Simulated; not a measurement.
# H5PbCBr3N2: the band gap up the ladder of functionals

An exercise on one series of results from a longer session: the logs are not shown, and one member is left open.

Code: an electronic-structure code. PAW datasets, plane waves. The values are computed, spin-unpolarised, and not measurements.

## The system as given

The cell was relaxed beforehand with r2SCAN+rVV10.

It is orthorhombic, Pmm2 (No. 25); a = 6.011 Å, b = 6.117 Å, c = 5.902 Å in the conventional setting, 18.09 Å³ an atom. Near H stand 1 N at 1.01 Å; near H stand 1 C at 1.08 Å; near Pb stand 6 Br at 2.95–3.06 Å; near C stand 1 H at 1.08 Å.

Coordinates:

Space group Pmm2 (No. 25). a = 6.011 Å, b = 6.117 Å, c = 5.902 Å, α = 90.00°, β = 90.00°, γ = 90.00°
```
atom  site  symmetry       x       y       z
   H    2h       m..  0.5000  0.7070  0.2591
   H    1d       mm2  0.5000  0.5000  0.7153
   H    2h       m..  0.5000  0.1763  0.5277
  Pb    1a       mm2  0.0000  0.0000  0.9506
   C    1d       mm2  0.5000  0.5000  0.5315
  Br    1b       mm2  0.0000  0.5000  0.9641
  Br    1a       mm2  0.0000  0.0000  0.4506
  Br    1c       mm2  0.5000  0.0000  0.9235
   N    2h       m..  0.5000  0.3112  0.4296
```

Set-up of the first run:

Input file input.yaml:

```yaml
crystal:
  lattice:
    - [6.011360908, 0.0, 0.0]
    - [0.0, 6.1174667292, 0.0]
    - [0.0, 0.0, 5.9022598659]
  atoms:
    - { symbol: H, position: [0.5, 0.7069872057, 0.259086913] }
    - { symbol: H, position: [0.5, 0.2930127943, 0.259086913] }
    - { symbol: H, position: [0.5, 0.5, 0.7152855341] }
    - { symbol: H, position: [0.5, 0.1762827051, 0.5277351769] }
    - { symbol: H, position: [0.5, 0.8237172949, 0.5277351769] }
    - { symbol: Pb, position: [0.0, 0.0, 0.9505540709] }
    - { symbol: C, position: [0.5, 0.5, 0.5315471935] }
    - { symbol: Br, position: [0.0, 0.5, 0.9641270813] }
    - { symbol: Br, position: [0.0, 0.0, 0.4506363042] }
    - { symbol: Br, position: [0.5, 0.0, 0.923531867] }
    - { symbol: "N", position: [0.5, 0.3112331579, 0.4295923848] }
    - { symbol: "N", position: [0.5, 0.6887668421, 0.4295923848] }
kpoints:
  mp_grid: { grid: [4, 4, 4] }
  band_path:
    path:
      - [[0.0, 0.0, 0.0], [0.5, 0.0, 0.0], [0.5, 0.5, 0.0], [0.0, 0.5, 0.0], [0.0, 0.0, 0.0], [0.0, 0.0, 0.5], [0.5, 0.0, 0.5], [0.5, 0.5, 0.5], [0.0, 0.5, 0.5], [0.0, 0.0, 0.5]]
      - [[0.5, 0.0, 0.0], [0.5, 0.0, 0.5]]
      - [[0.0, 0.5, 0.0], [0.0, 0.5, 0.5]]
      - [[0.5, 0.5, 0.0], [0.5, 0.5, 0.5]]
    npoints: 10
hamiltonian:
  xc: pbe
scf:
  occupations: { method: fermi_dirac, width: 0.02 }
  n_extra_bands: 7
output:
  forces: true
  stress: true
  eigenvalues: true
```

Steps of the session up to this table: PBE bands along the symmetry lines; r2SCAN; HSE06 at the same geometry; PBE+SOC at the same geometry; Single point with PBE0.

One of the session's tables, all rows but one given; the rest of the session is left out.

```
  level  gap (eV)
    PBE      1.68
 r2SCAN      2.05
  HSE06         ?
PBE+SOC      0.57
   PBE0      2.94
```

Q: Estimate the row for HSE06 from the others.

As computed: gap (eV): 2.31. In the column «gap (eV)» it lies between r2SCAN (2.05) and PBE0 (2.94).

PBE+SOC gives the least gap, 0.57 eV, and PBE0 the largest, 2.94 eV. PBE reaches 73 % of the HSE06 value, and r2SCAN 89 %. PBE0 lies 0.63 eV above HSE06, which differs from it by screening the long-range exchange.

To keep in mind: Warnings in the runs' records: stress scf threshold loose, stress exchange threshold loose.

Run times: 5 timed runs behind this (inputs of 12 atoms) took 27 s to 1.8 min of wall time each (median 38 s), on one NVIDIA H100 GPU, with 2 threads of AMD EPYC 7R13 (Zen 3). Among them: r2SCAN single point, 27 s; PBE band structure, 38 s; PBE0 single point, 79 s; HSE06 single point, 1.8 min. Each time covers all that its run computed. The hosts were shared, so the times are rough. The program was a development build.
